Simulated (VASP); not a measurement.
# Energy and pressure at two fixed cells in VASP: time against ENCUT (eV)

VASP 6.6.1. In each row only this setting changes. Both runs of a row used the same kind of processor and as many cores (2 or 4) on a shared host; rows can differ in both.

| Material | Functional | Atoms | ENCUT (eV), loosest | Time (s) | ENCUT (eV), tightest | Time (s) | Ratio |
|---|---|---|---|---|---|---|---|
| InP (R3m) | LDA (Wigner) | 2 | 300 | 7.1 | 800 | 33 | 4.7 |
| C (R-3m) | revTPSS | 2 | 300 | 7.7 | 1200 | 34 | 4.4 |
| MgO (R3m) | PW86R exchange with PBE correlation | 2 | 300 | 9.6 | 1200 | 40 | 4.1 |
| GaN (R3m) | BLYP | 2 | 300 | 18 | 1200 | 46 | 2.6 |
| BN (R3m) | rMS-B86bl | 2 | 300 | 8.5 | 1200 | 49 | 5.8 |
| Sn (R-3m) | PW86R exchange with PBE correlation | 2 | 300 | 14 | 800 | 59 | 4.3 |
| ZnS (P1) | BLYP | 4 | 300 | 29 | 800 | 105 | 3.6 |
| PbTe (R3m) | PBEsol | 2 | 300 | 29 | 800 | 109 | 3.7 |
| GaAs (R3m) | BEEF-vdW | 2 | 300 | 79 | 800 | 378 | 4.8 |

The tightest run takes 2.6 to 5.8 times as long as the loosest, 4.3 times in the median. These times include fixed costs, such as the start and steps that the setting doesn't touch.

Space groups are those of the cells as run; some cells were distorted on purpose.

Hardware for the timed runs behind this: 2 to 4 MPI ranks of Intel Xeon 6975P-C (Granite Rapids) or Intel Xeon Platinum 8259CL (Skylake/Cascade Lake). The machines were shared with other jobs.
